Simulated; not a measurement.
**Straining Al2Zn**

These are results of DFT PBE, scalar-relativistic, plane waves, PAW, not measurements. Run with 420 eV cutoff, 18×18×6 k-mesh, Gaussian smearing of 0.10 eV, no spin polarisation.

The relaxed crystal:

```xyz
3
Lattice="2.8212 0.0000 0.0000 -1.4106 2.4433 0.0000 0.0000 0.0000 7.0216" Properties=species:S:1:pos:R:3 pbc="T T T"
Al    0.0000    1.6288    2.3215
Al    1.4106    0.8144    4.7001
Zn    0.0000    0.0000    0.0000
```

Deformation: c alone is stretched, the rest of the cell is held and the atoms relax, all within the symmetry that the strain leaves. Energies are extrapolated to zero smearing.

Task: Give the structure at -2.0 %.

Result:
```xyz
3
Lattice="2.8212 0.0000 0.0000 -1.4106 2.4433 0.0000 0.0000 0.0000 6.8812" Properties=species:S:1:pos:R:3 pbc="T T T"
Al    0.0000    1.6288    2.2751
Al    1.4106    0.8144    4.6061
Zn    0.0000    0.0000    0.0000
```
Space group P-3m1 (164), 2.1 meV/atom over the relaxed crystal.

Wall time of the runs with 3 atoms in the input, where recorded: PBE single point, 5.5 s; PBE relaxation (6 runs), 11 to 12 s each. They ran on one thread (processor not recorded). Each time covers all that its run computed. The program was a development build.
